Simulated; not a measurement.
Take a crystal in which Au has been replaced by Pt on all its sites, with the cell rescaled by a rough guess (in some cases also distorted within its space group) and nothing relaxed:

```yaml
crystal:
  lattice:
    - [0.00000, 3.16748, 3.16748]
    - [3.16748, 0.00000, 3.16748]
    - [3.16748, 3.16748, 0.00000]
  atoms:
    - { symbol: In, position: [0.25000, 0.25000, 0.25000] }
    - { symbol: In, position: [0.75000, 0.75000, 0.75000] }
    - { symbol: Pt, position: [0.00000, 0.00000, 0.00000] }
```

Method: DFT PBE, scalar-relativistic, plane waves, PAW.

Settings: cutoff 420 eV, Γ-centred mesh 12×12×12 on the computed 3-atom cell, Gaussian smearing of 0.10 eV; no spin polarisation.

**Question.** What pressure does the cell carry?

**Answer.** The pressure is 7.2 GPa (positive in compression), so the cell would expand.

**Question.** Is it a metal on this mesh?

**Answer.** Yes, a band crosses the Fermi level.

**Question.** What is its energy against the elements in their standard states?

**Answer.** -0.442 eV/atom at this unrelaxed geometry, with the elements in the same functional.

Spin-orbit coupling is left out, which matters for the bands of heavy elements.

Cost: 3 timed runs behind this took 4.2 to 31 s of wall time each, on one thread (processor not recorded). Among them: PBE single point, 12 s. The program was a development build.
